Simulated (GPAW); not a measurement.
Wanted: an ASE script for a GPAW 26.7.0 run.

```yaml
Task: band structure
Functional: PBEsol
Potentials_or_basis: PAW data sets generated in the run's folder for this functional
Cutoff: 800 eV
Basis: pw
k_mesh: 7 × 7 × 7
Occupations: fermi-dirac, width 0.05 eV
Spin: no spin polarisation
Hubbard_terms: W d U = 8 eV
Maxiter: 150
Band_path: GXMGRX,MR
Band_points: 60
```

WO3:

```
CELL_PARAMETERS angstrom
3.80620 0.00000 0.00000
0.00000 3.80620 0.00000
0.00000 0.00000 3.80620
ATOMIC_POSITIONS crystal
W 0.00000 0.00000 0.00000
O 0.50000 0.00000 0.00000
O 0.00000 0.50000 0.00000
O 0.00000 0.00000 0.50000
```

The cell comes from a database or a generator and needn't be the stable form of this composition.

The input as run:

run.py

```python
from ase import Atoms
from ase.dft.bandgap import bandgap
from ase.io import write
from ase.units import GPa
from gpaw import GPAW, PW, setup_paths

setup_paths.insert(0, '.')

atoms = Atoms(['W', 'O', 'O', 'O'],
              cell=[[3.80620475, 0.0, 0.0],
                    [0.0, 3.80620475, 0.0],
                    [0.0, 0.0, 3.80620475]],
              scaled_positions=[[0.0, 0.0, 0.0],
                                [0.5, 0.0, 0.0],
                                [0.0, 0.5, 0.0],
                                [0.0, 0.0, 0.5]],
              pbc=True)

calc = GPAW(mode=PW(800),
            xc='PBEsol',
            kpts={'size': (7, 7, 7), 'gamma': True},
            occupations={'name': 'fermi-dirac', 'width': 0.05},
            setups={'W': ':d,8.0'},
            nbands=30,
            convergence={'density': 1e-05, 'energy': 1e-05},
            maxiter=150,
            txt='gpaw.txt')
atoms.calc = calc
energy = atoms.get_potential_energy()
forces = atoms.get_forces()
stress = atoms.get_stress()
calc.write('gs.gpw')
write('result.traj', atoms)
print(f'Energy: {energy:.6f} eV')
print('Forces (eV/A):')
print(forces.round(4))
print('Stress (GPa):', (stress / GPa).round(3))
print('Fermi level:', round(calc.get_fermi_level(), 4), 'eV')
print(f'Gap: {bandgap(calc)[0]:.4f} eV, direct: {bandgap(calc, direct=True)[0]:.4f} eV')

path = atoms.cell.bandpath('GXMGRX,MR', npoints=60, eps=1e-4)
bs_calc = calc.fixed_density(kpts=path, symmetry='off', nbands=45,
                             convergence={'bands': 'CBM+6.0', 'eigenstates': 1e-6}, txt='bands.txt')
bs = bs_calc.band_structure()
bs.write('bs.json')
print(f'Gap on the path: {bandgap(bs_calc)[0]:.4f} eV')
```

Potentials or basis: PAW data sets generated in the run's folder for this functional, pw.

Run with:

```sh
$ gpaw-setup -f PBEsol O W
$ OMP_NUM_THREADS=1 python run.py
```

Results of the run:

- Pressure: 0.7 GPa
- Band gap on the k mesh: 1.70 eV, indirect (least direct gap 2.81 eV)
- Band gap along the path: 1.63 eV, indirect (least direct gap 2.81 eV)

Caveat: spin-orbit coupling is left out, which moves the levels of the heavy elements.

Wall time 69 s on 1 thread of Arm Neoverse V2, with other jobs on the host, peak memory 0.39 GiB.
